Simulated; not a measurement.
Relaxed sheet of MgCl2, cell area A = 11.380 Å²:

```xyz
3
Lattice="3.6250 0.0000 0.0000 -1.8125 3.1393 0.0000 0.0000 0.0000 31.5070" Properties=species:S:1:pos:R:3 pbc="T T F"
Cl    1.8125    1.0464   14.3711
Mg    0.0000    0.0000   15.7535
Cl    0.0000    2.0929   17.1359
```

All numbers below come from DFT PBE+D3(BJ), scalar-relativistic, plane waves, PAW. Settings: cutoff 420 eV, Γ-centred mesh 9×9×1 on the computed 3-atom cell, Gaussian smearing of 0.02 eV; no spin polarisation. No periodic images along c.

Under strain along y with x held, atoms relaxed, stress positive in compression; ΔE is the free energy at this smearing, of which the stress is the derivative:

```csv
strain (%),σxx (N/m),σyy (N/m),ΔE (meV/cell),thickness (Å)
-2,0.209,0.877,6.14,2.792
+2,-0.181,-0.774,5.59,2.739
```

Question: Which in-plane elastic constants follow from the stresses?

Answer: Central differences over Δε = 0.04 give C22 = 41.3 N/m from the stress along the strain and C12 = 9.8 N/m from the stress across it. The sheet is hexagonal, so C22 = C11: Poisson's ratio is C12/C11 = 0.24, Young's modulus (C11² − C12²)/C11 = 39 N/m and the shear modulus (C11 − C12)/2 = 15.8 N/m.

Question: Do the energies agree?

Answer: The second difference [ΔE(−ε) + ΔE(+ε)]/(A·ε²) = (6.14 + 5.59) meV/(11.380 Å² × 0.0004) × 16.02 N/m per eV/Å² = 41.3 N/m should equal C22 = 41.3 N/m; they differ by 0.0 %, so the two routes agree. The stress in compression and in tension differ in size because of the third-order constants.

Question: The unstrained thickness between the outer atoms is 2.765 Å. How does it respond?

Answer: d ln t/dε = (2.739 − 2.792)/(2.765 × 0.04) = -0.48: the sheet thins as it is stretched, as its bonds turn towards the plane.

Question: The gap on the k mesh is 6.074 eV at −2 %, 6.072 eV unstrained and 5.990 eV at +2 %. What is its slope?

Answer: On the stretched side -41 meV a percent, on the compressed side -1 meV a percent. The slopes differ, though both band edges stay at the same k points of the mesh: the gap curves with strain, or bands of different character cross there.

The reference crystal is a form of MgCl2, which isn't its usual structure.

Wall times with 3 atoms in the input, where recorded: PBE+D3(BJ) cell relaxation (2 runs), 12 to 24 s each; PBE+D3(BJ) relaxation (3 runs), 28 to 35 s each. They ran on one thread of Arm Neoverse V1 (where recorded). This isn't a like-for-like benchmark. Some hosts were shared, so the times are rough. The program was a development build.
